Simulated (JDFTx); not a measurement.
CsAu under changes of volume

One of the cells (38.600 Å³/atom); the others are scaled copies at fixed shape and fractional positions:

```
Au Cs
1.0
     4.25800    0.00000    0.00000
     0.00000    4.25800    0.00000
     0.00000    0.00000    4.25800
Au Cs
1 1
Direct
  0.00000 0.00000 0.00000
  0.50000 0.50000 0.50000
```

```yaml
Program: JDFTx 1.7.0 (patched build)
Functional: PBE
Potentials_or_basis: PseudoDojo-SR-PBE-0.5-standard
Cutoff: 1034 eV
Density_cutoff: 8272 eV
k_mesh: 6 × 6 × 6
Occupations: fermi-dirac, width 0.05 eV
Spin: no spin polarisation
```

```tsv
volume (Å³/atom)	energy over the lowest point (meV/atom)	pressure (GPa)	gap on the mesh (eV)
36.284	?	?	?
37.056	20.20	1.6	0.92
37.828	13.31	1.3	0.95
38.600	8.01	0.9	0.98
39.372	4.12	0.7	1.01
40.144	1.49	0.4	1.04
40.916	0.00	0.2	1.06
```

Problem. What does the run at 36.284 Å³/atom give?

Solution. Energy over the lowest point 28.86 meV/atom; pressure 2.0 GPa; gap on the mesh 0.89 eV.

Worked out: A Birch-Murnaghan fit of order 3 (a polynomial in V^(-2/3)) to the other rows has its minimum at 41.70 Å³/atom, just outside them, with B0 = V·E''(V) = 10.1 GPa and B' = 5.0. It gives 28.86 meV/atom at 36.284 Å³/atom, against the run's 28.86, and -dE/dV = 2.0 GPa, against 2.0. A straight line through the other rows of the gap, of slope 1.44 eV per unit of ln V, extrapolates to 0.89 eV, against the run's 0.89.

Energies are extrapolated to zero smearing.

Caveats: spin-orbit coupling is left out, which moves the levels of the heavy elements.

A mesh can miss the band edges.

Timing: 7 timed runs behind this (PBE equation of state; inputs of 2 atoms) took 3.4 to 3.6 min of wall time each (median 3.4 min), on one thread of Arm Neoverse V1. Launch command: `jdftx -c 1 -i CsAu.in -o CsAu.out`. The hosts were shared with other jobs.
